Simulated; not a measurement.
# CaCuSb: the cost of one run

All numbers below are computed with an electronic-structure code (DFT, PBE, no spin polarisation, plane waves, PAW).

**1. The cell**

It takes space group P6_3/mmc (No. 194, hexagonal). The conventional cell has a = 4.492 Å, b = 4.492 Å, c = 8.220 Å, α = 90.00°, β = 90.00°, γ = 120.00°. Ca (site symmetry -3m) has 6 Sb at 3.31 Å and 6 Cu at 3.31 Å as nearest neighbours. Sb (site symmetry -6m2) is surrounded by 3 Cu at 2.59 Å. Cu (site symmetry -6m2) has 3 Sb at 2.59 Å as nearest neighbours.

Coordinates:

```cif
data_structure
_symmetry_space_group_name_H-M 'P 1'
_symmetry_Int_Tables_number 1
_cell_length_a 4.4916
_cell_length_b 4.4916
_cell_length_c 8.2203
_cell_angle_alpha 90.000
_cell_angle_beta 90.000
_cell_angle_gamma 120.000
_cell_volume 143.62
loop_
_atom_site_label
_atom_site_type_symbol
_atom_site_fract_x
_atom_site_fract_y
_atom_site_fract_z
_atom_site_occupancy
Ca1 Ca 0.00000 0.00000 0.00000 1
Ca2 Ca 0.00000 0.00000 0.50000 1
Sb1 Sb 0.33330 0.66670 0.75000 1
Sb2 Sb 0.66660 0.33330 0.25000 1
Cu1 Cu 0.33330 0.66670 0.25000 1
Cu2 Cu 0.66660 0.33330 0.75000 1
```

It starts from an earlier solution of the starting cell (checkpoint.read).

**2. The relaxation**

input.yaml

```yaml
crystal:
  lattice:
    - [4.491604, 0.0, 0.0]
    - [-2.245802, 3.889844, 0.0]
    - [0.0, 0.0, 8.220311]
  atoms:
    - { symbol: Ca, position: [0.0, 0.0, 0.0] }
    - { symbol: Ca, position: [0.0, 0.0, 0.5] }
    - { symbol: Sb, position: [0.3333, 0.6667, 0.75] }
    - { symbol: Sb, position: [0.6666, 0.3333, 0.25] }
    - { symbol: Cu, position: [0.3333, 0.6667, 0.25] }
    - { symbol: Cu, position: [0.6666, 0.3333, 0.75] }
  symmetry: { tolerance: 0.0003 }
kpoints:
  mp_grid: { grid: [9, 9, 4], shift: [0, 0, 0] }
magnetization:
  spin_polarized: false
scf:
  occupations: { method: fermi_dirac }
  lower_state_search: "off"
hamiltonian:
  pseudopotentials: { kind: paw }
  xc: pbe
basis:
  ecutwfc: 420
  fft_grid_basis: typed
relax:
  max_steps: 80
  cell: { p_target: 5.0 }
output:
  forces: true
  stress: true
  eigenvalues: true
  bader: true
  populations: true
  elf: true
  write_potential: true
  volumetric_format: npy
  dos:
    e_range: [-12, 8]
    de: 0.05
    projected: { site_lists: { Ca: [Ca], Cu: [Cu], Sb: [Sb] } }
  write_density: true
checkpoint:
  read: saved_state
```

Run with:

```bash
$ dft run input.yaml --threads 2 --pin off --max-ram 3584MiB --backend cpu --events-out ev --progress --plain --runs-dir out
```

What time and memory should one allow on 2 threads of Arm Neoverse N1, shared host?

About 2.1 min, with a peak of 0.63 GiB.
